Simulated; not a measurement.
A 5-atom cell of CaO2H2 (P-3m1) from a materials database, relaxed with r2SCAN+rVV10. Space group P-3m1 (No. 164), trigonal; conventional cell a = 3.568 Å, c = 4.763 Å, 10.50 Å³ an atom. Around Ca lie 6 O at 2.36 Å; around H lie 1 O at 0.96 Å; around O lie 1 H at 0.96 Å and 3 Ca at 2.36 Å.

The axes x, y and z are those of this cell:
```yaml
crystal:
  lattice:
    - [3.08336, -1.78381, 0.19812]
    - [3.08336, 1.78381, 0.19812]
    - [-0.30662, 0.00000, 4.75307]
  atoms:
    - { symbol: Ca, position: [0.91078, 0.08922, 0.00000] }
    - { symbol: H, position: [0.24407, 0.42251, 0.55747] }
    - { symbol: H, position: [0.57749, 0.75593, 0.44253] }
    - { symbol: O, position: [0.24405, 0.42249, 0.75977] }
    - { symbol: O, position: [0.57751, 0.75595, 0.24023] }
```

Unstrained: With PBE the gap is 4.400 eV and direct, at Γ. The r2SCAN gap is direct at Γ: 5.003 eV. With HSE06 the gap is 6.132 eV and direct, at Γ. Meshes: PBE 12×12×6, r2SCAN 12×12×6, HSE06 6×6×4. Strains are changes of length per length, and xy shears are angles. After each strain the atoms were relaxed again with r2SCAN+rVV10 within the symmetry that the strain leaves, so tilts or polar shifts that break it weren't tested; points keep the names that they have in the unstrained zone. No spin polarisation and no zero-point or thermal motion.

Task: Apply uniaxial -1.33 % along x, other directions held. How far does the gap move, against the unstrained cell?

Result: PBE: the gap goes from 4.400 to 4.446 eV (+0.046 eV). r2SCAN: the gap goes from 5.003 to 5.055 eV (+0.052 eV). HSE06: the gap goes from 6.132 to 6.184 eV (+0.052 eV).

Task: Estimate what uniaxial -2.47 % along y, other directions held does to the gap.

Result: PBE: the gap goes from 4.400 to 4.484 eV (+0.084 eV). r2SCAN: the gap goes from 5.003 to 5.098 eV (+0.095 eV). HSE06: the gap goes from 6.132 to 6.228 eV (+0.096 eV).

Task: Apply xy shear, engineering strain (angle) +0.32 %. How far does the gap move, against the unstrained cell?

Result: PBE: the gap goes from 4.400 to 4.396 eV (-0.004 eV). r2SCAN: the gap goes from 5.003 to 4.999 eV (-0.004 eV). HSE06: the gap goes from 6.132 to 6.128 eV (-0.004 eV).

The meshes of the hybrids are coarse, so their gaps aren't converged to the digits shown.

Wall time of the runs with 5 atoms in the input: PBE single point (4 runs), 4 to 7.3 s each; r2SCAN single point (4 runs), 9.1 to 17 s each; HSE06 single point (4 runs), 47 to 66 s each. They ran on 4 threads of Arm Neoverse V1. Launch command: `dft run input.yaml --threads 4 --pin off --max-ram 4608MiB --backend cpu --events-out ev --progress --plain --runs-dir out`. Each time covers all that its run computed. The hosts were shared, so the times are rough. The program was a development build.
